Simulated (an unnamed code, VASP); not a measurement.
Given: the input of a run of the unnamed code on Fe.

The input input.yaml:

```yaml
crystal:
  lattice:
    - [2.3660663217, 0.0, 0.0]
    - [1.1767337509, 2.3105242992, 0.0]
    - [0.007109542, -0.0001576676, 4.1858564258]
  atoms:
    - { symbol: Fe, position: [0.13699537, 0.22948466, 0.2499991], spin: 3.0 }
    - { symbol: Fe, position: [0.86300463, 0.77051534, 0.7500009], spin: 3.0 }
hamiltonian:
  xc: pbe
  pseudopotentials: { kind: paw }
magnetization:
  spin_polarized: true
kpoints:
  mp_grid: { grid: [12, 11, 6] }
scf:
  occupations: { method: fermi_dirac, width: 0.05 }
output:
  forces: true
  stress: true
  eigenvalues: true
```

Potentials or basis: unnamed-code PAW.

Launch:

```sh
$ dft run input.yaml --threads 1 --pin off --max-ram 2560MiB --backend cpu --events-out ev --progress --plain --runs-dir out
```

Question: Translate it to VASP 6.6.1. Potentials there: VASP PAW PBE potentials, release 64 (Fe).

Answer: As run (the cutoff follows the program's own potentials):

Contents of INCAR:

```
PREC = Accurate
ENCUT = 520
EDIFF = 1E-7
ISMEAR = -1
SIGMA = 0.05
LREAL = F
LASPH = T
NELM = 150
ALGO = Normal
ISIF = 2
LWAVE = F
LCHARG = F
ISPIN = 2
MAGMOM = 3 3
LORBIT = 11
LMAXMIX = 4
GGA = PE
NBANDS = 19
```

KPOINTS

```
Automatic mesh
0
Gamma
  12 11 6
```

POSCAR

```
Fe
1.0
    2.3660663217      0.0000000000      0.0000000000
    1.1767337509      2.3105242992      0.0000000000
    0.0071095420     -0.0001576676      4.1858564258
Fe
2
Direct
    0.1369953700      0.2294846600      0.2499991000
    0.8630046300      0.7705153400      0.7500009000
```

Potentials or basis: VASP PAW PBE potentials, release 64 (Fe).

The run is started by

```console
$ cat potpaw_PBE.64/Fe/POTCAR > POTCAR
$ mpirun -np 1 vasp_std > vasp.out
```

Both were run:

|  | VASP | unnamed code | unnamed code less VASP |
| --- | --- | --- | --- |
| gap on the k mesh at the Fermi level (eV) | none | none | - |
| pressure (GPa) | 6.1 | 6.1 | -0.02 |
| largest component of the traceless stress (GPa) | 0.54 | 0.75 | +0.219 |
| rms of the force components (eV/Å) | 0.038 | 0.038 | +0.0002 |
| net moment per atom (μB) | 2.37 | 2.35 | -0.020 |
| size of the moment on the site where the two differ most (μB) | 2.36 | 2.36 | +0.002 |

Site moments also hang on the region over which each program counts them. Atom by atom the forces differ by 0.000 eV/Å (rms over components). A gap of «none» marks a metal or a gap that the smearing closes. The two sets of potentials don't hold the same shells in valence.

Time and hardware:

- unnamed code: 65 s of wall time on 1 thread of an Arm Neoverse N1, started by `dft run input.yaml --threads 1 --pin off --max-ram 2560MiB --backend cpu --events-out ev --progress --plain --runs-dir out`.

Each run was timed once on a shared host, so it is rough. A time includes anything else that the run computed. The unnamed code was a development build.
